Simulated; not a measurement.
# MgF2: response to strain, part 2 of 2

MgF2 is deformed so: zz strain of +1 %. What stress and forces result, by LAPW, PAW and all-electron datasets made for the crystal?

DFT LDA; a database cell (COD). «Crystal datasets» are all-electron PAW datasets made for this crystal. Earlier steps stand in the parts before.

**5. All-electron PAW on datasets made for the crystal**

File input.yaml:

```yaml
crystal:
  lattice:
    - [4.6213, 0.0, 0.0]
    - [0.0, 4.6213, 0.0]
    - [0.0, 0.0, 3.046059]
  atoms:
    - { symbol: Mg, position: [0.0, 0.0, 0.0] }
    - { symbol: Mg, position: [0.5, 0.5, 0.5] }
    - { symbol: F, position: [0.3028, 0.3028, 0.0] }
    - { symbol: F, position: [0.1972, 0.8028, 0.5] }
    - { symbol: F, position: [0.6972, 0.6972, 0.0] }
    - { symbol: F, position: [0.8028, 0.1972, 0.5] }
kpoints:
  mp_grid: { grid: [5, 5, 7] }
scf:
  occupations: { method: fermi_dirac, width: 0.02 }
hamiltonian:
  xc: lda
  pseudopotentials: { kind: all_electron, datasets: crystal }
output:
  forces: true
  stress: true
  eigenvalues: true
  efg: { contact_densities: true }
```

Launch:

```console
$ dft run input.yaml --threads 2 --pin off --max-ram 8192MiB --backend cpu --events-out ev --progress --plain --runs-dir out
```

Standard output:

```text
hamiltonian.pseudopotentials.datasets: crystal makes datasets for this crystal and solves the spheres of its atoms anew in each pass: cutoff 380.0 eV, the density's 1520.0 eV; for an error of 0.50 meV an atom under PBE, 3.0 meV for the cell; an energy difference from a run of another recipe may be off by several times the error for the cell, under r2SCAN by more, where some 0.1 meV an atom stays at smaller errors; F in spheres of 0.974 Å, 7 of its electrons in bands; Mg in spheres of 1.000 Å, 10 of its electrons in bands
Engine: dft
Pseudopotentials: kind: all_electron
Pseudopotential: Mg, paw, valence charge 10, recommended cutoff 380 eV (normal), Koelling and Harmon's equation, gaussian nucleus
Pseudopotential: F, paw, valence charge 7, recommended cutoff 380 eV (normal), Koelling and Harmon's equation, gaussian nucleus
Functional definition: SPW92
  exchange = slater_x
  correlation = pw_c
Crystal: 6 atoms, lattice volume = 65.053 Å³
Basis set: ecut = 380 eV, 1089 PW (Γ)
Bands: 30, of which v1, the nominal top of the filled ones, is band 24 counted from 1 (23 counted from 0)
Symmetry: 16 space group operations
Space group: P42/mnm (ITA 136), of the structure as read, at distance tolerance 4.0e-5 Å
k-points: 24 of 175
Non-local potential: Mg, projectors of the file, l = 0: 2, l = 1: 2
Non-local potential: F, projectors of the file, l = 0: 2, l = 1: 2
PAW form: soft (Blöchl's): semilocal exchange-correlation on the pseudo side does not see the compensation charge
PAW one-centre angular grid: Mg, 110 points (default); XC on its mesh's 1909 points in the sphere
PAW one-centre angular grid: F, 110 points (default); XC on its mesh's 1921 points in the sphere
Initial density: superposition of atomic densities (neutral atoms: chi_scale 0, normalization atom)
Initial wavefunctions: pseudopotential atomic-orbital guess
Functional: x = slater, c = lda
iter 1 solved again at ethr=1.44e-2 eV; its pass at ethr=1.00e-1 eV (dr2=6.90e0 eV) is discarded
SCF iter   1: F=—  HF=-21687.951396 eV  |F-HF|=—  |Δ(HF+E_count)|=         —  Δρ=1.10e-1  dr2=6.80e0  ethr=1.44e-2  ⟨swp⟩=2.8  Hψ=3669  notcnv=0
preconditioner: auto → Resta (q_TF=auto, 2.594 Å⁻¹)  ε∞=2.6  [insulator: Δε(μ)=8.407 eV  Ē_g=20.628 eV  σ=0.020 eV  W_gap=1.00  n_scr=18 (ndim 8)  ℏωp=26.0 eV  f_vac=0.000  D(μ)=0.00/eV (n_scr^D=0)  ε∞_Penn≈2.6]
iter 2 solved again at ethr=6.40e-4 eV; its pass at ethr=1.42e-2 eV (dr2=3.07e-1 eV) is discarded
SCF iter   2: F=—  HF=-21685.949748 eV  |F-HF|=—  |Δ(HF+E_count)|=    2.00e0  Δρ=3.22e-2  dr2=3.07e-1  ethr=6.40e-4  ⟨swp⟩=3.0  Hψ=3297  notcnv=0  defer=6
SCF iter   3: F=—  HF=-21685.843531 eV  |F-HF|=—  |Δ(HF+E_count)|=   1.06e-1  Δρ=1.58e-2  dr2=1.35e-1  ethr=6.40e-4  ⟨swp⟩=2.2  Hψ=1445  notcnv=0  defer=4
SCF iter   4: F=—  HF=-21685.814214 eV  |F-HF|=—  |Δ(HF+E_count)|=   2.93e-2  Δρ=3.05e-3  dr2=2.31e-3  ethr=2.81e-4  ⟨swp⟩=2.8  Hψ=1704  notcnv=0  defer=4
SCF iter   5: F=—  HF=-21685.820067 eV  |F-HF|=—  |Δ(HF+E_count)|=   5.85e-3  Δρ=3.72e-4  dr2=2.22e-5  ethr=4.82e-6  ⟨swp⟩=3.8  Hψ=2040  notcnv=0  defer=5
SCF iter   6: F=—  HF=-21685.820080 eV  |F-HF|=—  |Δ(HF+E_count)|=   1.39e-5  Δρ=9.77e-5  dr2=2.60e-6  ethr=4.62e-8  ⟨swp⟩=3.1  Hψ=1680  notcnv=0  defer=2
SCF iter   7: F=—  HF=-21685.820081 eV  |F-HF|=—  |Δ(HF+E_count)|=   9.18e-7  Δρ=3.18e-5  dr2=3.34e-7  ethr=5.42e-9  ⟨swp⟩=3.0  Hψ=1449  notcnv=0  defer=1
SCF iter   8: F=-21685.820081 eV  HF=-21685.820081 eV  |F-HF|=1.20e-9  |Δ(HF+E_count)|=   1.34e-7  Δρ=6.15e-6  dr2=2.39e-8  ethr=6.96e-10  ⟨swp⟩=3.0  Hψ=1731  notcnv=0  defer=1
SCF 1 converged in 8 iterations: F = -21685.820085 eV  dr2 = 2.39e-8
  Residual-converged pass: ⟨swp⟩=2.8  Hψ=1318  notcnv=0  max |occ|·‖R‖ = 6.6e-6 eV (tolerance 6.7e-6 eV)  dr2=2.39e-8  dr2_onsite=5.84e-9  max |Δocc| = 0.0e0
SCF converged after 8 iterations
Free energy (F): -21685.820085 eV
Harris-Foulkes:  -21685.820085 eV  (|F-HF|=1.20e-9)
Internal energy: -21685.820085 eV  (E = F + TS)
E sigma→0 (E₀):  -21685.820085 eV
Past the cutoff: the bands carry plane waves up to 1.75 times it, of which those up to 1.5 times it add -0.000316 eV an atom, each by itself; the spheres take 0.000367 eV an atom off the energy for waves past 1.75 times it
By the cutoff:   a pressure is off by up to 0.010 GPa (1.2 times the spheres' own share and the shells' term, over an atom's volume, and 0.004 GPa: a bound that held against runs at twice the plane waves)
Past the cutoffs: a stress includes 0.0039 GPa for waves and charges beyond them, in addition to the slope of what the spheres take
In the spheres:  the bands' charges fall short by 3.1e-7 e at most (sound up to 1e-3)
Fermi energy:    5.301643 eV
--- Per-component energies (eV) ---
  The terms above E_closure are by the made datasets' own strengths, without shells solved beside the bands.
--- Forces (eV/Å), atoms counted from 1 ---
  atom   1  Mg     0.00000000    -0.00000000     0.00000000
  atom   2  Mg     0.00000000     0.00000000     0.00000000
  atom   3  F      0.04594128     0.04594128     0.00000000
  atom   4  F     -0.04594128     0.04594128     0.00000000
  atom   5  F     -0.04594128    -0.04594128     0.00000000
  atom   6  F      0.04594128    -0.04594128     0.00000000
  max |Σ_I F_I| component: 2.08e-17 eV/Å
--- Stress (GPa, compression-positive) ---
       -3.986901       0.000000       0.000000
        0.000000      -3.986901       0.000000
        0.000000       0.000000      -4.168069
  P = ⅓ Tr σ = -4.0473 GPa (-40.473 kbar)
--- PAW observables at the nuclei: V_zz in 10²¹ V/m², potentials from the cell's mean, atoms counted from 1 ---
  atom   1  Mg V_zz =    +0.679265   η = 0.1616   by run symmetry: allowed
            electrostatic potential = -1097.808047 V   contact ρ = 7716.768613 e/Å³
  atom   2  Mg V_zz =    +0.679265   η = 0.1616   by run symmetry: allowed
            electrostatic potential = -1097.808047 V   contact ρ = 7716.768613 e/Å³
  atom   3  F  V_zz =    -4.915317   η = 0.3459   by run symmetry: allowed
            electrostatic potential = -733.463415 V   contact ρ = 3084.185578 e/Å³
  atom   4  F  V_zz =    -4.915317   η = 0.3459   by run symmetry: allowed
            electrostatic potential = -733.463415 V   contact ρ = 3084.185578 e/Å³
  atom   5  F  V_zz =    -4.915317   η = 0.3459   by run symmetry: allowed
            electrostatic potential = -733.463415 V   contact ρ = 3084.185578 e/Å³
  atom   6  F  V_zz =    -4.915317   η = 0.3459   by run symmetry: allowed
            electrostatic potential = -733.463415 V   contact ρ = 3084.185578 e/Å³
--- Band table (eV; the first three rows and the last of 24) ---
  k-point 0: bands = ["-68.0354", "-68.0343", "-35.4853", "-35.4853", "-35.4618", "-35.4618", "-35.4603", "-35.4565", "-18.4991", "-17.6153", "-17.6153", "-17.5438", "-2.2849", "-0.6997", "-0.2498", "-0.2498", "-0.0337", "-0.0102", "0.6568", "0.6568", "1.1704", "1.5749", "1.5749", "1.9023", "8.7002", "13.7802", "13.7802"]
  k-point 1: bands = ["-68.0348", "-68.0339", "-35.4828", "-35.4828", "-35.4692", "-35.4658", "-35.4616", "-35.4616", "-18.4189", "-17.6028", "-17.6028", "-17.5528", "-2.1527", "-0.5573", "-0.2344", "-0.1866", "-0.1866", "-0.0850", "0.4745", "0.4745", "0.7805", "1.5049", "1.5049", "1.7999", "9.3080", "14.2367", "14.2367"]
  k-point 2: bands = ["-68.0336", "-68.0329", "-35.4889", "-35.4867", "-35.4768", "-35.4768", "-35.4616", "-35.4616", "-18.2091", "-17.6009", "-17.5746", "-17.5746", "-1.8022", "-0.6099", "-0.3712", "-0.1603", "-0.1432", "-0.1432", "0.0462", "0.2295", "0.2295", "1.3109", "1.3109", "1.4913", "10.7611", "15.3118", "15.3118"]
  k-point 23: bands = ["-68.0324", "-68.0324", "-35.5046", "-35.5041", "-35.4713", "-35.4710", "-35.4627", "-35.4624", "-17.7998", "-17.7725", "-17.6028", "-17.5953", "-1.8852", "-1.8254", "-1.1268", "-1.1169", "0.0578", "0.3703", "0.4537", "0.6868", "1.1848", "1.2452", "1.3546", "1.3924", "14.0097", "14.7907", "14.8230"]
```

Wall time 5.3 s (2 threads of Arm Neoverse V2, shared host); peak memory 0.54 GiB.

This run gives: pressure -4.05 GPa; gap on the k mesh 6.80 eV (an odd mesh misses the zone boundary); largest force 0.065 eV/Å; Vzz Mg1 0.68 (η = 0.16), F3 -4.92 (η = 0.35) (10²¹ V/m²).

**6. Stress and forces compared**

Stress (GPa, compression positive):

| method | xx | yy | zz | yz | xz | xy |
| --- | --- | --- | --- | --- | --- | --- |
| LAPW | -3.99 | -3.99 | -4.16 | 0.00 | 0.00 | 0.00 |
| PAW | -4.11 | -4.11 | -4.33 | 0.00 | 0.00 | 0.00 |
| crystal datasets | -3.99 | -3.99 | -4.17 | 0.00 | 0.00 | 0.00 |

Forces (eV/Å):

| atom | LAPW x | LAPW y | LAPW z | PAW x | PAW y | PAW z | crystal datasets x | crystal datasets y | crystal datasets z |
| --- | --- | --- | --- | --- | --- | --- | --- | --- | --- |
| Mg1 | 0.000 | 0.000 | 0.000 | 0.000 | 0.000 | 0.000 | 0.000 | 0.000 | 0.000 |
| Mg2 | 0.000 | 0.000 | 0.000 | 0.000 | 0.000 | 0.000 | 0.000 | 0.000 | 0.000 |
| F3 | 0.046 | 0.046 | 0.000 | 0.047 | 0.047 | 0.000 | 0.046 | 0.046 | 0.000 |
| F4 | -0.046 | 0.046 | 0.000 | -0.047 | 0.047 | 0.000 | -0.046 | 0.046 | 0.000 |
| F5 | -0.046 | -0.046 | 0.000 | -0.047 | -0.047 | 0.000 | -0.046 | -0.046 | 0.000 |
| F6 | 0.046 | -0.046 | 0.000 | 0.047 | -0.047 | 0.000 | 0.046 | -0.046 | 0.000 |

| method | pressure (GPa) | gap on the k mesh (eV) | largest force (eV/Å) | Vzz Mg1 (10²¹ V/m²) | Vzz F3 (10²¹ V/m²) | SCF cycles, all passes |
| --- | --- | --- | --- | --- | --- | --- |
| LAPW | -4.05 | 6.80 | 0.065 | – | – | 8 |
| PAW | -4.18 | 6.81 | 0.066 | 0.65 | -4.97 | 6 |
| crystal datasets | -4.05 | 6.80 | 0.065 | 0.68 | -4.92 | 8 |

**7. Summary of results**

This closing draws on all 2 parts.

| quantity | value |
| --- | --- |
| pressure | LAPW -4.05, PAW -4.18, crystal datasets -4.05 GPa |
| largest shear or deviatoric stress (LAPW) | 0.12 GPa |

The largest part of the stress beyond the pressure is 0.12 GPa in size, in the zz component; the atoms are carried along and not relaxed. No run of the undeformed cell stands beside it, so the pressure holds what the given cell had before the change. PAW: stress within 0.16 GPa of LAPW, forces within 1 meV/Å. Crystal datasets: stress within 0.01 GPa of LAPW, forces within 1 meV/Å.
